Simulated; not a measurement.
How much do the gradients of Al7C3N3 depend on the method?

Cell: a structure deposited in the COD, its atoms then relaxed with PBE in this cell.

Space group P6_3mc (No. 186); a = 3.2260, c = 31.7000 Å, γ = 120.00°.

| site | Wyckoff | site symmetry | x | y | z |
| --- | --- | --- | --- | --- | --- |
| Al1 | 2b | 3m. | 0.3333 | 0.6667 | 0.4685 |
| Al3 | 2a | 3m. | 0.0000 | 0.0000 | 0.3892 |
| Al5 | 2a | 3m. | 0.0000 | 0.0000 | 0.1081 |
| Al7 | 2a | 3m. | 0.0000 | 0.0000 | 0.2587 |
| Al9 | 2b | 3m. | 0.3333 | 0.6667 | 0.1868 |
| Al11 | 2b | 3m. | 0.3333 | 0.6667 | 0.0300 |
| Al13 | 2b | 3m. | 0.3333 | 0.6667 | 0.3164 |
| C15 | 2a | 3m. | 0.0000 | 0.0000 | 0.3288 |
| C17 | 2b | 3m. | 0.3333 | 0.6667 | 0.2480 |
| C19 | 2a | 3m. | 0.0000 | 0.0000 | 0.0001 |
| N21 | 2a | 3m. | 0.0000 | 0.0000 | 0.1661 |
| N23 | 2b | 3m. | 0.3333 | 0.6667 | 0.4114 |
| N25 | 2b | 3m. | 0.3333 | 0.6667 | 0.0880 |

One atom of each set is listed.

First run. Level of theory: DFT, PBE, plane waves and PAW, scalar-relativistic, 420 eV cutoff, Γ-centred 12×12×1 k-points, Fermi–Dirac smearing 0.05 eV.

```
site  V_zz (10²¹ V/m²)     η
 Al1             -4.37  0.00
 Al3             -3.17  0.00
 Al5             -2.41  0.00
 Al7              6.33  0.00
 Al9             -2.11  0.00
Al11             -3.45  0.00
Al13              5.18  0.00
 C15              1.26  0.00
 C17              1.20  0.00
 C19             -0.20  0.00
 N21             -0.70  0.00
 N23             -0.37  0.00
 N25             -0.67  0.00
```

Second run. The same atoms and settings, except that the functional is r2SCAN and the cutoff is 500 eV.

Task: Given the first result, estimate the second.

Result: 

| site | V_zz | η | change of V_zz |
| --- | --- | --- | --- |
| Al1 | -4.43 | 0.00 | -0.06 |
| Al3 | -3.22 | 0.00 | -0.05 |
| Al5 | -2.43 | 0.00 | -0.02 |
| Al7 | 6.31 | 0.00 | -0.02 |
| Al9 | -2.14 | 0.00 | -0.03 |
| Al11 | -3.48 | 0.00 | -0.03 |
| Al13 | 5.15 | 0.00 | -0.03 |
| C15 | 1.35 | 0.00 | +0.09 |
| C17 | 1.28 | 0.00 | +0.08 |
| C19 | -0.28 | 0.00 | -0.08 |
| N21 | -0.77 | 0.00 | -0.07 |
| N23 | -0.46 | 0.00 | -0.09 |
| N25 | -0.75 | 0.00 | -0.08 |

The largest change of V_zz is on N23, from -0.37 to -0.46. In per cent, |V_zz| changes by -1 to +2 on Al (all sites that start above 2).

The run finds no gap above 0.1 eV (a metal, or nearly one), so the gradients can move by 10 % or more with the k-mesh. Semilocal functionals make gaps too small and can close them, so the real compound need not be a metal.
For the first run: At this cell the PBE pressure is 5 GPa, so with PBE the cell would grow if it were relaxed.
For the second run: The largest force is 0.3 eV/Å, so the atoms aren't at the calculated equilibrium and relaxing them would move these values. With these PAW files V_zz is typically within 2 to 3 % of all-electron values, but misses above 10 % occur on Al.

Time and hardware: of two timed runs behind this (inputs of 26 atoms), the shorter took 76 s of wall time and the longer 2.6 min, on one thread of Intel Xeon Platinum 8488C (Sapphire Rapids). Launch command: `dft run input.yaml --threads 1 --pin off --max-ram 2560MiB --backend cpu --events-out ev --progress --plain --runs-dir out`. The hosts were shared, and the program was a development build.
